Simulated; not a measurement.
**Fermi surface of TiC (Fm-3m)**

```xyz
2
Lattice="0.0000 2.1639 2.1639 2.1639 0.0000 2.1639 2.1639 2.1639 0.0000" Properties=species:S:1:pos:R:3 pbc="T T T"
Ti    0.0000    0.0000    0.0000
C     2.1639    2.1639    2.1639
```

Level of theory, where no other is named: r²SCAN, all-electron LAPW, scalar-relativistic. k mesh 12×12×12, fine mesh 24×24×24, Fermi-Dirac smearing of 0.050 eV, basis error target 1 meV/atom. The cell was relaxed by PAW under this functional.

Levels and slopes are solved on a 24×24×24 mesh, and each state is taken as quadratic over its cell.

Task: What is the density of states at the Fermi level, and which bare Sommerfeld coefficient follows?

Result: N(E_F) = 0.121 states/eV/atom (both spins), so γ = (π²/3) k_B² N(E_F) = 0.285 mJ/(mol-atom K²) without electron-phonon or spin-fluctuation enhancement.

Task: What Drude plasma energy and σ/τ do the band velocities give?

Result: (ħω_p,α)² = (e²/ε₀VN_k) Σ_nkσ (∂E/∂k_α)² δ(E − E_F) gives ħω_p = (3.80, 3.80, 3.80) eV along x, y, z, and σ/τ = ε₀ω_p² = 2.95×10²⁰ Ω⁻¹m⁻¹s⁻¹ along x. Weighted by the density of states, the mean Fermi speed is 0.656×10⁶ m/s; the surface has an area of 6.39 Å⁻² for each spin direction.

Task: Which bands cross the Fermi level, and what do they carry?

Result: 

| band | filled part | N (states/eV/cell) | speed (10⁶ m/s) | 5th to 95th percentile | area (Å⁻²) | filling |
| --- | --- | --- | --- | --- | --- | --- |
| 1 | 1.00 | 0.012 | 1.1 | 0.92 to 1.36 | 0.532 | nearly full |
| 2 | 0.99 | 0.0329 | 0.762 | 0.40 to 0.94 | 1.01 | nearly full |
| 3 | 0.99 | 0.043 | 0.64 | 0.38 to 0.88 | 1.11 | nearly full |
| 4 | 0.02 | 0.154 | 0.603 | 0.38 to 0.79 | 3.74 | nearly empty |

Task: Map the plane k₃ = 0 of the mesh: how many bands lie under the Fermi level at each point, counted from the least on the plane?

Result: k₁ runs to the right and k₂ upwards, each from −½ to ½ with 0 in the middle (the axes needn't be at right angles):
```
433333333333333333333344
333333333333333333333444
333333333333333333334443
333333333333333333344433
333333333333333333444333
333333333333333333443333
333333333333333334333333
333333333333333333333333
333333333333332133333333
333333333332011233333333
333333333320001333333333
333333333300000333333333
333333333310002333333333
333333333211023333333333
333333333123333333333333
333333333333333333333333
333333343333333333333333
333334433333333333333333
333344433333333333333333
333444333333333333333333
334443333333333333333333
344433333333333333333333
444333333333333333333333
443333333333333333333334
```

Task: On PAW files the program sums the optical response inside the mesh cells, interband lines and its own Drude term. Where does ε₁ rise through zero (a sharp plasmon if ε₂ is small there), and how much light is reflected?

Result: 

```json
{"Fine mesh": "24, 24, 24", "Window top": "30 eV", "Line width": "0.1 eV", "Drude damping": "0.05 eV", "ε₁ rises through zero at x": "0.81, 6.88, 11.97, 16.89, 19.47 eV", "ε₂ there x": "31.53, 6.51, 0.72, 1.5, 1.29", "Plasma energy (x, y, z)": "3.826, 3.826, 3.826 eV", "Reflectivity at 1 eV, x-polarised": "0.5744", "Reflectivity at 2 eV, x-polarised": "0.4709", "Reflectivity at 3 eV, x-polarised": "0.5026"}
```

The plasma energy here is the program's own sum at the run's smearing; it differs from the value above by up to 1 %, through mesh and smearing.

Task: What does PAW give for the same cell?

Result: N(E_F) = 0.121 states/eV/atom and ħω_p,x = 3.80 eV.

Limits of these numbers: these sums move with the mesh, by several per cent and more for small sheets; frozen-core PAW files fitted under PBE, their cores solved anew for the functional of the run.

Timing: of two timed runs behind this (r2SCAN band structure; inputs of 2 atoms), the shorter took 2.1 min of wall time and the longer 2.6 min, on one thread of Arm Neoverse V1. Launch command: `dft run input.yaml --threads 1 --pin off --max-ram 3072MiB --backend cpu --events-out ev --progress --plain --runs-dir out`. The hosts were shared, and the program was a development build.
